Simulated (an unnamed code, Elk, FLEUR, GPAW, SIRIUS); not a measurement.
Equation of state of In under PBEsol

The structure is cubic, space group Im-3m (No. 229). The conventional cell has a = 3.765 Å, b = 3.765 Å, c = 3.765 Å, α = 90.00°, β = 90.00°, γ = 90.00°. In (site symmetry m-3m) is surrounded by 8 In at 3.26 Å.

This isn't the form of In at room conditions, which is tetragonal.

The cell was scaled at fixed shape and fractions and run with SIRIUS, PseudoDojo 0.4.1 PBEsol standard (scalar relativistic), cutoff 960 eV; PBEsol, k mesh 10 × 10 × 10 on the cell of 1 atom, fermi-dirac occupations of 0.05 eV, no spin polarisation, no spin-orbit coupling. Energies are those that the program minimises, any entropy of the smearing included. For a metal such a mesh isn't converged to the digits shown.

```csv
V (Å³/atom),energy over the lowest row (meV/atom)
25.0848,2.56
25.6185,0.00
26.1522,0.47
26.6859,3.61
27.2197,?
27.7534,16.68
28.2871,26.14
```

Problem. Fit the third-order Birch-Murnaghan form, give V0, B0 and B′, and predict the energy left open.

Solution. With y = (V0/V)^(2/3), E = E0 + (9 V0 B0/16) [(y - 1)³ B′ + (y - 1)² (6 - 4y)]. Least squares through the rows shown give V0 = 25.7964 Å³/atom, E0 = -0.16 meV, B0 = 41.92 GPa (1 eV/Å³ = 160.218 GPa) and B′ = 4.85, with a largest miss of 0.01 meV. At V = 27.2197 the form with these constants gives 9.09 meV; the run gave 9.09 meV an atom. Other set-ups at this level, from all their volumes (Å³/atom, GPa): Elk, all-electron APW+lo, large basis: V0 25.774, B0 41.28; FLEUR, all-electron, FLAPW: V0 25.784, B0 41.72; GPAW, PAW data sets generated for this functional: V0 25.601, B0 42.52; the unnamed code, all-electron LAPW, scalar-relativistic: V0 25.776, B0 41.82.

Wall times, where recorded: PBEsol equation of state in the unnamed code, 14 s on one thread. The hosts were shared, so the times are rough. The unnamed code was a development build.
